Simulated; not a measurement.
A plane-wave DFT run (scalar-relativistic PAW potentials unless the input names others): input and command.

```yaml
crystal:
  lattice:
    - [3.5924060781, -2.82466e-05, 0.0009489563]
    - [-1.7962220858, 3.1110754543, -3.38384e-05]
    - [0.0015846305, 0.0008577565, 5.9479532747]
  atoms:
    - { symbol: Hf, position: [1.081e-07, -1.9409e-06, 2.409e-07] }
    - { symbol: S, position: [0.6669504058, 0.3334647173, 0.7562987819] }
    - { symbol: S, position: [0.3330494861, 0.6665372236, 0.2437009771] }
basis:
  ecutwfc: 420
kpoints:
  mp_grid: { grid: [12, 12, 4] }
hamiltonian:
  xc: pbesol
scf:
  max_iter: 60
output:
  forces: true
  eigenvalues: true
  stress: true
```

```bash
dft run input.yaml --threads 1 --pin off --max-ram 2560MiB --backend cpu --events-out ev --progress --plain --runs-dir out
```

Question: What is wrong with this input?

Answer: The program refuses it, because of no occupation method (scf.occupations: {"method": "gaussian", "width": 0.05} → not typed). With the sound run's settings it is accepted.

Abridged log:
```
Error: YAML parse error: `scf.occupations.method` is required: fixed only where the cell keeps a band gap throughout the run, explicit beside scf.occupations.values (under evaluate: without them), else a smearing such as fermi_dirac (scf.occupations.width is optional; its entry in the input reference gives the default)
```